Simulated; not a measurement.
**K: other elements on the same sites**

The calculation used DFT PBE+D3(BJ), scalar-relativistic, plane waves, PAW. Settings: 420 eV cutoff, 12×12×4 k-mesh, Gaussian smearing of 0.10 eV, no spin polarisation.

Starting point, cell and atoms relaxed:

```xyz
4
Lattice="4.6146 0.0000 0.0000 -2.3073 3.9964 0.0000 0.0000 0.0000 15.0122" Properties=species:S:1:pos:R:3 pbc="T T T"
K     0.0000    0.0000    0.0000
K     0.0000    2.6642   11.2591
K     0.0000    0.0000    7.5061
K     2.3073    1.3321    3.7530
```

Each substitution replaces an element on all its sites; cell and atoms are then relaxed within the symmetry of the start. The crystals needn't be the stable forms of their compositions. Mesh and smearing follow each crystal's size and gap, and all runs are without spin polarisation.

Energies of formation count from the elements' standard states in the same functional (gases as molecules, bromine and mercury as crystals, carbon as graphite, phosphorus as black phosphorus), at zero temperature and without zero-point motion.

Spin-orbit coupling is left out, which matters for the bands and energies of heavy elements.

(1) Rank these by volume per atom, smallest first.
A. Cu (K→Cu)
B. Na (K→Na)
C. Rb (K→Rb)
D. Cs (K→Cs)
E. K (the start)

(2) Rank them by formation energy in this structure, most negative first. Some lie within 10 meV/atom of each other, which is a tie at this accuracy.
A. Cs (K→Cs)
B. Rb (K→Rb)
C. Cu (K→Cu)
D. Na (K→Na)
E. K (the start)

Answers

(1) A (11.31 Å³), B (34.14 Å³), E (69.21 Å³), C (85.68 Å³), D (110.22 Å³).

(2) A (-0.004 eV/atom), B (-0.002 eV/atom), D (-0.002 eV/atom), E (-0.002 eV/atom), C (0.006 eV/atom).

Run times: 7 of the runs behind this (PBE+D3(BJ) cell relaxation) took 8.7 to 88 s of wall time each (median 38 s), on one thread of various Arm Neoverse and Intel Xeon processors. Launch command of the longest: `dft run input.yaml --threads 1 --pin off --max-ram 2560MiB --backend cpu --events-out ev --progress --plain --runs-dir out`. The hosts were shared, and the program was a development build.
